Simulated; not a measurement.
## Volume change from PBE to LDA

Results calculated with an electronic-structure code, not measured. Plane-wave density functional theory with scalar-relativistic PAW datasets made under PBE, Fermi-Dirac smearing, no dispersion term; cell and atoms of an element relax within their symmetry, lengths and angles are those of the given vectors, site moments in spheres, pressure positive in compression.

Settings of every row: spin polarised no; wave cutoff 420 eV; smearing width 0.1 eV; volume held no.

Limits: cells from prototypes or lists of computed structures, which needn't be the stable phases (Mn, Ca, Ti, Rh, Ta, Nb, Ag, In).

Limits of some rows: held non-magnetic: a magnetic state may lie lower (Mn); relaxed far from the starting structure (Nb).

Each row is one system, relaxed from the same start, with functional PBE and with LDA. The rows are a selection: systems with far-off first values are left out.

| row | formula | space group | atoms in the cell | V at the start (Å³/atom) | k mesh | PBE (%) | LDA (%) |
| --- | --- | --- | --- | --- | --- | --- | --- |
| 1 | Mn | P6_3/mmc (194) | 4 | 11.75 | 14x14x4 | -8.77 | -14.44 |
| 2 | Ca | P6_3/mmc (194) | 2 | 43.63 | 9x9x5 | -2.77 | -12.13 |
| 3 | Ti | P6_3/mmc (194) | 4 | 17.66 | 12x12x4 | -0.89 | -8.37 |
| 4 | Zr | P6_3/mmc (194) | 2 | 23.28 | 11x11x6 | 0.52 | -6.43 |
| 5 | Re | P6_3/mmc (194) | 2 | 14.71 | 13x13x7 | 1.64 | -2.58 |
| 6 | Rh | P6_3/mmc (194) | 2 | 13.75 | 13x13x7 | 2.73 | -3.34 |
| 7 | Ta | P6_3/mmc (194) | 2 | 18.06 | 12x12x7 | 3.75 | ? |
| 8 | Nb | P6_3/mmc (194) | 2 | 17.97 | 12x12x7 | 4.02 | -1.73 |
| 9 | Ag | P6_3/mmc (194) | 2 | 17.06 | 12x12x7 | 5.02 | -5.82 |
| 10 | In | P6/mmm (191) | 3 | 26.14 | 7x7x10 | 6.78 | -4.50 |

Question: what volume change should Ta (row 7) have with LDA?

Worked estimate. Take the shift, the second value less the first: -5.67, -9.36, -7.48, -6.95, -4.22, -6.07, -5.75, -10.84, -11.28 % in the shown rows, -7.513 % in the mean. Its slope on the first value, -0.209, is under 2.5 standard errors, so the mean serves, with a standard deviation of 2.46 %. The shift is -7.51 %, which gives 3.75 − 7.51 = -3.76 %.

The calculation gave -2.17 %, a shift of -5.92. The estimate is 1.59 % too low, within two standard deviations; taking the first value unchanged would miss by 5.92 %.

Time and hardware: 20 timed runs behind this (inputs of 2 to 4 atoms) took 3.4 to 52 s of wall time each (median 19 s), on 1 to 2 threads of various Arm Neoverse and Intel Xeon processors (where recorded). Launch command of the longest: `dft run input.yaml --threads 1 --pin off --max-ram 3584MiB --backend cpu --events-out ev --progress --plain --runs-dir out`. Some hosts were shared, and the program was a development build.
